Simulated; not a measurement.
**Property card for ZrB**

These are results of DFT PBE, scalar-relativistic, plane waves, PAW, not measurements.

Cutoff 420 eV; k points 14×14×14 on the computed 2-atom cell (Γ-centred); Gaussian smearing, width 0.10 eV; no spin polarisation.

The structure is relaxed at this level of theory with its symmetry kept. Whether it is the stable form of this composition wasn't checked.

```cif
data_structure
_symmetry_space_group_name_H-M 'P 1'
_symmetry_Int_Tables_number 1
_cell_length_a 3.4677
_cell_length_b 3.4677
_cell_length_c 3.4677
_cell_angle_alpha 60.000
_cell_angle_beta 60.000
_cell_angle_gamma 60.000
_cell_volume 29.49
loop_
_atom_site_label
_atom_site_type_symbol
_atom_site_fract_x
_atom_site_fract_y
_atom_site_fract_z
_atom_site_occupancy
Zr1 Zr 0.00000 0.00000 0.00000 1
B1 B 0.50000 0.50000 0.50000 1
```

Task: Formation energy from the elements' standard states (uncorrected)?

Result: -0.392 eV/atom.

Task: Density of states at the Fermi level?

Result: 1.19 states/eV per cell.

Task: Löwdin character within 0.5 eV of the Fermi level?

Result: Zr 4d 54 %, B 2p 43 %.

Task: Bulk modulus?

Result: 160 GPa.

Task: Its pressure derivative?

Result: 3.9.

Task: Bader charges (e)?

Result: Zr (1 in the cell) 1.56, B (1 in the cell) -1.56.

Run times: 8 of the runs behind this (inputs of 2 to 12 atoms) took 0.82 to 14 s of wall time each (median 1.6 s), on 1 to 8 threads of AMD EPYC 7R43 (Zen 3) or Intel Xeon Platinum 8488C (Sapphire Rapids), where recorded. Some hosts were shared, and the program was a development build.
